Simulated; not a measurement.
A plane-wave DFT run (scalar-relativistic PAW potentials unless the input names others): input and command.

```yaml
crystal:
  lattice:
    - [0.0, 1.76648936, 1.76648936]
    - [1.76648936, 0.0, 1.76648936]
    - [1.76648936, 1.76648936, 0.0]
  atoms:
    - { symbol: C, position: [0.5, 0.5, 0.5] }
    - { symbol: C, position: [0.75, 0.75, 0.75] }
basis:
  ecutwfc: 420
kpoints:
  mp_grid: { grid: [12, 12, 12] }
hamiltonian:
  xc: pbe
scf:
  occupations: { method: fixed }
  mixing: { algorithm: anderson, beta: 0.001, ndim: 1 }
  max_iter: 80
output:
  forces: true
  eigenvalues: true
  stress: true
```

```bash
dft run input.yaml --threads 1 --pin off --max-ram 3072MiB --backend cpu --events-out ev --progress --plain --runs-dir out
```

Abridged log:
```
Pseudopotentials: kind: paw
Pseudopotential: C, paw, valence charge 4, recommended cutoff 420 eV (normal)
Functional definition: PBE
Crystal: 2 atoms, lattice volume = 11.025 Å³
Basis set: ecut = 420 eV, 181 PW (Γ), exchange–correlation on 36×36×36 points (8 copies of the dense FFT grid, shifted against one another)
Bands: 8, of which v1, the nominal top of the filled ones, is band 4 counted from 1 (3 counted from 0)
Symmetry: 48 space group operations
Space group: Fd-3m (ITA 227), of the structure as read, at distance tolerance 2.2e-5 Å
k-points: 72 of 1728
Initial density: superposition of atomic densities (neutral atoms: chi_scale 0, normalization atom), corrected by the library's trained network
Initial wavefunctions: pseudopotential atomic-orbital guess
Functional: x = pbe(κ = 0.804, μ = 0.21951497), c = pbe(β = 0.06672455)
SCF iter   1: F=—  HF=-501.598855 eV  |F-HF|=—  |Δ(HF+E_count)|=         —  Δρ=1.85e-3  dr2=5.93e-5  ethr=1.77e-3  ⟨swp⟩=3.9  Hψ=3406  notcnv=0  defer=115
SCF iter   2: F=—  HF=-501.598810 eV  |F-HF|=—  |Δ(HF+E_count)|=   4.49e-5  Δρ=1.82e-3  dr2=5.47e-5  ethr=7.42e-7  ⟨swp⟩=1.7  Hψ=1321  notcnv=0  defer=115
SCF iter   3: F=—  HF=-501.598811 eV  |F-HF|=—  |Δ(HF+E_count)|=   5.14e-7  Δρ=1.82e-3  dr2=5.46e-5  ethr=6.84e-7  ⟨swp⟩=1.0  Hψ=576  notcnv=0  defer=115
SCF iter   4: F=—  HF=-501.598811 eV  |F-HF|=—  |Δ(HF+E_count)|=   5.21e-7  Δρ=1.82e-3  dr2=5.45e-5  ethr=6.82e-7  ⟨swp⟩=1.0  Hψ=576  notcnv=0  defer=115
SCF iter   5: F=—  HF=-501.598812 eV  |F-HF|=—  |Δ(HF+E_count)|=   5.20e-7  Δρ=1.82e-3  dr2=5.44e-5  ethr=6.81e-7  ⟨swp⟩=1.0  Hψ=576  notcnv=0  defer=115
SCF iter   6: F=—  HF=-501.598813 eV  |F-HF|=—  |Δ(HF+E_count)|=   5.19e-7  Δρ=1.82e-3  dr2=5.43e-5  ethr=6.80e-7  ⟨swp⟩=1.0  Hψ=576  notcnv=0  defer=115
SCF iter   7: F=—  HF=-501.598813 eV  |F-HF|=—  |Δ(HF+E_count)|=   5.18e-7  Δρ=1.81e-3  dr2=5.42e-5  ethr=6.79e-7  ⟨swp⟩=1.0  Hψ=576  notcnv=0  defer=115
SCF iter   8: F=—  HF=-501.598814 eV  |F-HF|=—  |Δ(HF+E_count)|=   5.17e-7  Δρ=1.81e-3  dr2=5.41e-5  ethr=6.77e-7  ⟨swp⟩=1.0  Hψ=576  notcnv=0  defer=115
   ...
SCF iter  73: F=—  HF=-501.598845 eV  |F-HF|=—  |Δ(HF+E_count)|=   4.56e-7  Δρ=1.70e-3  dr2=4.77e-5  ethr=5.98e-7  ⟨swp⟩=1.0  Hψ=576  notcnv=0  defer=115
SCF iter  74: F=—  HF=-501.598846 eV  |F-HF|=—  |Δ(HF+E_count)|=   4.55e-7  Δρ=1.70e-3  dr2=4.76e-5  ethr=5.97e-7  ⟨swp⟩=1.0  Hψ=576  notcnv=0  defer=115
SCF iter  75: F=—  HF=-501.598846 eV  |F-HF|=—  |Δ(HF+E_count)|=   4.54e-7  Δρ=1.70e-3  dr2=4.75e-5  ethr=5.95e-7  ⟨swp⟩=1.0  Hψ=576  notcnv=0  defer=115
SCF iter  76: F=—  HF=-501.598846 eV  |F-HF|=—  |Δ(HF+E_count)|=   4.53e-7  Δρ=1.70e-3  dr2=4.74e-5  ethr=5.94e-7  ⟨swp⟩=1.0  Hψ=576  notcnv=0  defer=115
SCF iter  77: F=—  HF=-501.598847 eV  |F-HF|=—  |Δ(HF+E_count)|=   4.52e-7  Δρ=1.69e-3  dr2=4.74e-5  ethr=5.93e-7  ⟨swp⟩=1.0  Hψ=576  notcnv=0  defer=115
SCF iter  78: F=—  HF=-501.598847 eV  |F-HF|=—  |Δ(HF+E_count)|=   4.51e-7  Δρ=1.69e-3  dr2=4.73e-5  ethr=5.92e-7  ⟨swp⟩=3.7  Hψ=2510  notcnv=0
SCF iter  79: F=—  HF=-501.598848 eV  |F-HF|=—  |Δ(HF+E_count)|=   4.51e-7  Δρ=1.69e-3  dr2=4.72e-5  ethr=5.91e-7  ⟨swp⟩=1.0  Hψ=1440  notcnv=0
SCF iter  80: F=—  HF=-501.598848 eV  |F-HF|=—  |Δ(HF+E_count)|=   4.50e-7  Δρ=1.69e-3  dr2=4.71e-5  ethr=5.90e-7  ⟨swp⟩=1.0  Hψ=1440  notcnv=0
Error: did not converge after 80 iterations: dr2 = 4.71e-5 (threshold 1.00e-7), under the density mixer `anderson`; at k-index 0, counted from 0 in this SCF's own list of k-points, the highest band that the last eigensolve's fill by count filled, 13.839825 eV, and the lowest that it left empty, 19.514419 eV, lay 5.675e0 eV apart, the closest at any k-point: where those lie closer than the levels still move from one iteration to the next, and no symmetry of the run holds them equal, such a fill need not settle, and opposed starting moments at zero total moment, or else a narrow smearing, may se ...
```

What should be changed?

The fault is mixing far too weak (scf.mixing: not typed → {"algorithm": "anderson", "beta": 0.001, "ndim": 1}, the first being the value of the sound run). Setting it back cures it. The run stopped without converging. A reference run on usual settings, whose relaxation ended at this geometry, converged, and the end of its own relaxation has pressure 14.99 GPa, largest force 0.000 eV/Å, gap on the mesh 4.22 eV (its cell was held, or driven to that pressure on purpose).

Time: 1.1 s on 1 thread of Intel(R) Xeon(R) 6975P-C (Granite Rapids), with other jobs on the host, peak memory 0.27 GiB.